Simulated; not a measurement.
# Sb₂Os under strains and displacements

Computed with DFT PBE, scalar-relativistic, plane waves, PAW.

Cutoff 420 eV; k points 6×6×12 on the computed 6-atom cell (Γ-centred); Gaussian smearing, width 0.05 eV; no spin polarisation.

Reference cell:

```
CELL_PARAMETERS angstrom
5.93810 0.00000 0.00000
0.00000 6.69610 0.00000
0.00000 0.00000 3.20440
ATOMIC_POSITIONS crystal
Sb 0.18045 0.35889 0.00000
Sb 0.81955 0.64111 0.00000
Sb 0.68045 0.14111 0.50000
Sb 0.31955 0.85889 0.50000
Os 0.00000 0.00000 0.00000
Os 0.50000 0.50000 0.50000
```

Each variant moves atoms of this cell by the vectors given, if any (Å), and then applies a symmetric strain (tensor components, Cartesian axes). The reference cell isn't relaxed at this level. Energies are per atom at zero smearing, counted from the lowest variant. Pressure is positive in compression.

1. strain (xx yy zz yz xz xy, %) 1.07 4.86 2.65 -0.40 1.50 0.72; moves: Sb1 (-0.009, -0.021, -0.032); Sb2 (0.009, 0.021, 0.032); Sb3 (0.016, 0.023, -0.019); Sb4 (-0.016, -0.023, 0.019)
2. strain (xx yy zz yz xz xy, %) 1.99 -0.78 2.33 0.00 0.00 -2.00; moves: Sb1 (0.022, 0.068, 0.071); Sb2 (-0.022, -0.068, 0.071); Sb3 (-0.073, -0.063, -0.007); Sb4 (0.073, 0.063, -0.007); Os5 (0.000, 0.000, -0.143); Os6 (0.000, 0.000, 0.016)
3. strain (xx yy zz yz xz xy, %) 0.73 -1.42 -3.13 0.00 1.15 0.00; moves: Sb1 (-0.088, 0.058, -0.062); Sb2 (0.088, -0.058, 0.062); Sb3 (-0.088, -0.058, -0.062); Sb4 (0.088, 0.058, 0.062)
4. strain (xx yy zz yz xz xy, %) 1.17 -2.24 2.36 0.00 0.00 4.00; moves: Sb1 (-0.027, -0.103, 0.000); Sb2 (0.027, 0.103, 0.000); Sb3 (0.092, -0.219, 0.000); Sb4 (-0.092, 0.219, 0.000)
5. strain (xx yy zz yz xz xy, %) -4.11 -3.07 -2.14 0.00 0.00 0.00; moves: Sb1 (-0.040, -0.304, 0.000); Sb2 (0.040, 0.304, 0.000); Sb3 (-0.040, 0.304, 0.000); Sb4 (0.040, -0.304, 0.000)

```tsv
variant	ΔE (meV/atom)	P (GPa)	largest force (eV/Å)	gap on mesh (eV)	space group
1	0.0	-5.16	0.38	0.34	P-1
2	56.3	1.72	2.67	0	P2
3	95.8	11.21	2.13	0.39	P2_1/c
4	239.5	8.76	4.36	0	P2/m
5	844.5	38.12	8.14	0	Pnnm
```

Spin-orbit coupling is left out, which matters for the bands of heavy elements.

Cost: 5 timed runs behind this (PBE single point; inputs of 6 atoms) took 35 s to 1.7 min of wall time each (median 51 s), on one thread (processor not recorded). The program was a development build.
